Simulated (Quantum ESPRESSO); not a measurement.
Write the native input for Quantum ESPRESSO 7.5 that does the following.

* Task: single point
* Functional: PBEsol
* Potentials or basis: GBRV 1.5 PBEsol
* Cutoff: 612 eV
* Density cutoff: 4898 eV
* k mesh: 10 × 10 × 6
* Occupations: fermi-dirac, width 0.05 eV
* Spin: no spin polarisation
* Mixing beta: 0.5
* Most SCF iterations: 120
* SCF threshold: 4e-10 Ry

Crystal: TiAu.

```xyz
2
Lattice="2.9865 0.0000 0.0000 -1.4932 2.5864 0.0000 0.0000 0.0000 4.5540" Properties=species:S:1:pos:R:3 pbc="T T T"
Au   -0.0238    1.6998    2.2946
Ti    0.0233    0.0347   -0.0276
```

The cell comes from a database or a generator and needn't be the stable form of this composition.

The cell isn't the ideal one: atoms moved at random, drawn with an rms of 0.05 Å.

The input as run:

pw.in

```
&CONTROL
  calculation = 'scf'
  prefix = 'pwscf'
  outdir = './tmp'
  pseudo_dir = './pseudo'
  tprnfor = .true.
  tstress = .true.
  disk_io = 'nowf'
/
&SYSTEM
  ibrav = 0
  nat = 2
  ntyp = 2
  ecutwfc = 45
  ecutrho = 360
  nbnd = 18
  occupations = 'smearing'
  smearing = 'fd'
  degauss = 0.00367493
/
&ELECTRONS
  conv_thr = 4d-10
  electron_maxstep = 120
  mixing_beta = 0.5
/
ATOMIC_SPECIES
Au   196.9666 au_pbesol_v1.uspp.F.UPF
Ti    47.8670 ti_pbesol_v1.4.uspp.F.UPF
CELL_PARAMETERS angstrom
   2.9864759274    0.0000000000    0.0000000000
  -1.4932379637    2.5863640209    0.0000000000
   0.0000000000    0.0000000000    4.5540180000
ATOMIC_POSITIONS crystal
Au     0.3206380000    0.6572250000    0.5038520000
Ti     0.0145230000    0.0134190000   -0.0060510000
K_POINTS automatic
10 10 6 0 0 0
```

Potentials or basis: GBRV 1.5 PBEsol.

Run with:

```bash
$ OMP_NUM_THREADS=1 mpirun -n 2 pw.x -nk 2 -in pw.in > pw.out
```

It gave:

```json
{
  "Pressure": "-7.3 GPa",
  "Largest force": "0.277 eV/Å",
  "Band gap on the k mesh": "none (metal or under the smearing width)"
}
```

Wall time 77 s on 2 MPI ranks on Arm Neoverse V2, with other jobs on the host, peak memory 0.36 GiB a rank.
